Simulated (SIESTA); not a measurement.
Crystal: VO2.

```
CELL_PARAMETERS angstrom
2.51207 -1.53360 0.00000
2.51207 1.53360 0.00000
-1.55291 0.00000 4.80323
ATOMIC_POSITIONS crystal
V 0.00000 0.00000 0.00000
O 0.26167 0.26167 0.79892
O 0.73833 0.73833 0.20108
```

The cell comes from a database or a generator and needn't be the stable form of this composition.

Base run:

| Item | Value |
| --- | --- |
| Program | SIESTA 5.4.2 |
| Functional | BLYP |
| Potentials or basis | PseudoDojo 0.4 standard (PBE files) |
| Basis | DZP (energy shift 0.003 Ry; two zetas on semicore shells) |
| Grid cutoff | 800 Ry |
| Energy shift | 0.003 Ry |
| k mesh | 10 × 10 × 6 |
| Occupations | fermi-dirac, width 0.05 eV |
| Spin | collinear spin, ferromagnetic start |
| Starting moments | [2.0, 0.0, 0.0] μB |

Its results: band gap on the k mesh none (metal or under the smearing width); pressure 1.3 GPa; net moment 1.00 μB per cell; site moments V +1.13; O -0.07 μB; largest force 0.279 eV/Å.

Q: The run is repeated on the same cell with these changes: functional from BLYP to vdW-DF-cx. What comes out?

A: Band gap on the k mesh none (metal or under the smearing width); pressure -8.3 GPa; net moment 1.00 μB per cell; site moments V +1.14; O -0.07 μB; largest force 0.413 eV/Å.

Caveats: the potentials were made for another functional, which shifts forces and pressure; the basis of atomic orbitals isn't converged, which shifts pressures, moduli and gaps; semilocal functionals often make such compounds metallic where correlation or magnetic order opens a gap, which also shifts bond lengths.

Wall times with 3 atoms in the input: BLYP band structure, 3.5 min; vdW-DF-cx band structure, 4.8 min. They ran on one thread of AMD EPYC 7R43 (Zen 3). Launch command: `siesta < VO2.fdf > VO2.out 2>&1`. Each time covers all that its run computed. The hosts were shared with other jobs, which can slow a run.
